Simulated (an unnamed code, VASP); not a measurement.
**LiH2N: VASP beside the unnamed code**

```xyz
8
Lattice="1.7631 -3.5748 0.0000 1.7631 3.5748 0.0000 -1.5399 0.0000 5.4231" Properties=species:S:1:pos:R:3 pbc="T T T"
Li    1.9930    2.2206    0.7748
Li    1.2231   -2.2206    3.4864
H     1.8873   -0.1113    1.7434
H     1.1173    0.1113    4.4549
H     0.0825   -2.3753    5.3719
H     0.8524    2.3753    2.6603
N     1.2255    1.1303    4.5521
N     1.9955   -1.1303    1.8405
```

Alike in both runs: task single point; functional PBEsol; k mesh 5 × 5 × 3; no spin polarisation.

|  | VASP | unnamed code |
| --- | --- | --- |
| version | VASP 6.6.1 | unnamed code |
| potentials or method | VASP PAW PBE potentials, release 64 (Li_sv, H, N) | plane waves, PAW |
| plane-wave cutoff (eV) | 520 | 510 |
| occupations | gaussian, width 0.01 eV | fixed |
| valence electrons in the cell | 20 | 20 |

|  | VASP | unnamed code | unnamed code less VASP |
| --- | --- | --- | --- |
| gap on the k mesh at the Fermi level (eV) | 2.67 | 2.67 | -0.001 |

 Expect the measured gap to be larger: semilocal functionals such as PBEsol lack the derivative discontinuity.

Time and hardware:

- unnamed code: 5.2 s of wall time on 1 thread of an Intel Xeon Platinum 8488C (Sapphire Rapids), started by `dft run input.yaml --threads 1 --pin off --max-ram 3072MiB --backend cpu --events-out ev --progress --plain --runs-dir out`.

Each time is that of a single run on a shared host, so it is rough. A run may also have computed things that aren't shown. The unnamed code was a development build.
